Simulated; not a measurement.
InP: N on a P site

Theory: DFT PBE, scalar-relativistic, plane waves, PAW. (420 eV cutoff, 2×2×2 k-mesh, shifted by half a step, Gaussian smearing of 0.02 eV, collinear spin in charge +1, -1 alone)

Host crystal, relaxed:

```
CELL_PARAMETERS angstrom
0.00000 2.97989 2.97989
2.97989 0.00000 2.97989
2.97989 2.97989 0.00000
ATOMIC_POSITIONS crystal
In 0.00000 0.00000 0.00000
P 0.25000 0.25000 0.25000
```

Supercell of 32 atoms, rows in host cell vectors: 1 1 -3; -3 1 1; 1 1 1. Atoms relax at the host's cell, keeping the symmetry that the supercell leaves at the site. The cell is small, so energies carry finite-size errors of tenths of an eV. The host's Kohn–Sham gap is 0.44 eV. Atoms are taken from and returned to the elements' standard states. Charged cells are corrected for image charges with the computed static dielectric tensor (mean 15.1) and aligned with the host's potential at far atoms (alignment terms reach 0.30 eV; the program doubts the alignment in some charges, where it is up to 0.30 eV). No band-filling term is added, and the Fermi level counts from the host's valence band top.

Defect: N on a P site at (0.250, 0.250, 0.250) of the host cell.

(1) What is the formation energy of the neutral defect?

(2) Does the neutral defect carry a moment, and how do its surroundings relax?

(3) Charges +1, 0, -1 were computed. Which is stable where in the gap?

## Answers

(1) 1.55 eV.

(2) The neutral run had no spin polarisation, so a moment wasn't tested. The nearest neighbours before are 4 In at 2.58 Å; after relaxation the atoms near the site are 4 In at 2.28 Å; the largest move is 0.30 Å.

(3) Among the charges computed the stable one is 0 at the valence band top and stays so across the gap. In charge +1, -1 the extra carrier would gain by moving to a band edge of the host, so it isn't bound in the gap. In charge +1, -1 the cell has partly filled bands: a level of the defect may be part filled, the carrier may sit in the host's bands, or levels may cross between the k points, so transitions that involve it are doubtful. Levels between neighbouring charges: (+1/0) -0.41 eV, (0/-1) 1.22 eV.

Run times: 7 of the runs behind this took 4 to 39 s of wall time each (median 26 s), on 1 to 4 threads of Arm Neoverse V2 (where recorded). Of these: PBE single point, 11 s on 4 threads; PBE relaxation (3 runs), 26 to 39 s each on 4 threads. Launch command of the longest: `dft run input.yaml --threads 4 --pin off --max-ram 6144MiB --backend cpu --events-out ev --progress --plain --runs-dir out`. Each time covers all that its run computed. Some machines were shared with other jobs. The program was a development build.
